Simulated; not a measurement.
A plane-wave DFT run (scalar-relativistic PAW potentials unless the input names others): input and command.

```yaml
crystal:
  lattice:
    - [0.0, 2.2742384873, 2.1718977554]
    - [2.2742384873, 0.0, 2.1718977554]
    - [2.2742384873, 2.2742384873, 0.0]
  atoms:
    - { symbol: Ga, position: [0.0, 0.0, 0.0] }
    - { symbol: "N", position: [0.75, 0.75, 0.75] }
basis:
  ecutwfc: 420
kpoints:
  mp_grid: { grid: [10, 10, 10] }
hamiltonian:
  xc: pbe
scf:
  occupations: { method: fixed }
  max_iter: 100
output:
  forces: true
  eigenvalues: true
  stress: true
```

```bash
dft run input.yaml --threads 1 --pin off --max-ram 2560MiB --backend cpu --events-out ev --progress --plain --runs-dir out
```

Abridged log:
```
Basis set: ecut = 420 eV, 443 PW (Γ), exchange–correlation on 48×48×48 points (8 copies of the dense FFT grid, shifted against one another)
Bands: 13, of which v1, the nominal top of the filled ones, is band 9 counted from 1 (8 counted from 0)
Symmetry: 8 space group operations
k-points: 102 of 1000 (time reversal used)
SCF iter   1: F=—  HF=-4167.868939 eV  |F-HF|=—  |Δ(HF+E_count)|=         —  Δρ=6.76e-4  dr2=3.45e-5  ethr=1.77e-3  ⟨swp⟩=4.4  Hψ=6111  notcnv=0  defer=146
SCF iter   2: F=—  HF=-4167.869240 eV  |F-HF|=—  |Δ(HF+E_count)|=   3.02e-4  Δρ=3.44e-4  dr2=8.91e-6  ethr=1.92e-7  ⟨swp⟩=2.7  Hψ=3337  notcnv=0  defer=198
SCF iter   3: F=—  HF=-4167.869284 eV  |F-HF|=—  |Δ(HF+E_count)|=   4.39e-5  Δρ=1.39e-4  dr2=1.65e-6  ethr=4.95e-8  ⟨swp⟩=2.0  Hψ=2172  notcnv=0  defer=204
SCF iter   4: F=—  HF=-4167.869291 eV  |F-HF|=—  |Δ(HF+E_count)|=   7.01e-6  Δρ=3.04e-5  dr2=1.64e-7  ethr=9.14e-9  ⟨swp⟩=2.0  Hψ=2244  notcnv=0  defer=204
SCF iter   5: F=-4167.869291 eV  HF=-4167.869292 eV  |F-HF|=3.46e-8  |Δ(HF+E_count)|=   8.03e-8  Δρ=1.43e-5  dr2=3.90e-8  ethr=9.13e-10  ⟨swp⟩=2.0  Hψ=2244  notcnv=0  defer=204
SCF iter   6: F=-4167.869291 eV  HF=-4167.869292 eV  |F-HF|=8.88e-9  |Δ(HF+E_count)|=   7.03e-9  Δρ=6.97e-6  dr2=8.81e-9  ethr=2.16e-10  ⟨swp⟩=4.9  Hψ=6742  notcnv=0
SCF 1 converged in 6 iterations: F = -4167.869291 eV  dr2 = 8.81e-9
SCF converged after 6 iterations
Free energy (F): -4167.869291 eV
Harris-Foulkes:  -4167.869292 eV  (|F-HF|=8.88e-9)
Internal energy: -4167.869291 eV  (E = F + TS)
E sigma→0 (E₀):  -4167.869291 eV
Fermi energy:    10.066369 eV
--- Forces (eV/Å), atoms counted from 1 ---
  atom   1  Ga     0.00000000     0.00000000     0.00000000
  atom   2  N      0.00000000     0.00000000     0.00000000
--- Stress (GPa, compression-positive) ---
        6.995921       0.000000       0.000000
        0.000000       6.995921       0.000000
        0.000000       0.000000      11.842915
  P = ⅓ Tr σ = 8.6116 GPa (86.116 kbar)
```

One setting here is unusual or wrong in general: fixed occupations typed without regard to the gap (scf.occupations: {"method": "gaussian", "width": 0.05} → {"method": "fixed"}). For this cell it did little harm to the result: the run converged in 6 SCF iterations (reference: 6) with an energy at zero smearing within 0.01 meV/atom of the reference's, pressure 8.61 GPa, largest force 0.000 eV/Å, gap on the mesh 1.70 eV. A reference run from the same start on usual settings converged with pressure 8.61 GPa, largest force 0.000 eV/Å, gap on the mesh 1.70 eV.

The run took 1.6 s on 1 thread of Intel(R) Xeon(R) 6975P-C (Granite Rapids), on a shared host, peak memory 0.36 GiB.